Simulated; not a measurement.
NaF (Villiaumite):

```
Na F
1.0
     0.00000    2.32000    2.32000
     2.32000    0.00000    2.32000
     2.32000    2.32000    0.00000
Na F
1 1
Direct
  0.00000 0.00000 0.00000
  0.50000 0.50000 0.50000
```

Base run:

- Program: an electronic-structure code
- Functional: LDA
- Potentials or basis: all-electron LAPW, scalar-relativistic
- Cutoff: 262 eV
- Density cutoff: 1046 eV
- Basis error allowed: 0.001 eV/atom
- k mesh: 10 × 10 × 10
- Occupations: fermi-dirac, width 0.05 eV
- Spin: no spin polarisation

Its results: band gap on the k mesh 5.94 eV, direct; pressure -4.4 GPa.

**Question.** The run is repeated on the same cell with these changes: functional from LDA to r2SCAN. What comes out?

**Answer.** Band gap on the k mesh 7.11 eV, direct; pressure -1.5 GPa.

r2SCAN gives the wider gap, since meta-GGAs in the generalised Kohn-Sham scheme recover part of the derivative discontinuity.

Not every run made on this cell is shown here.

Wall times with 2 atoms in the input: LDA band structure, 6.5 s; r2SCAN band structure, 7.9 s. They ran on one thread of Intel Xeon Platinum 8259CL (Skylake/Cascade Lake). Each time covers all that its run computed. The hosts were shared, and the program was a development build.
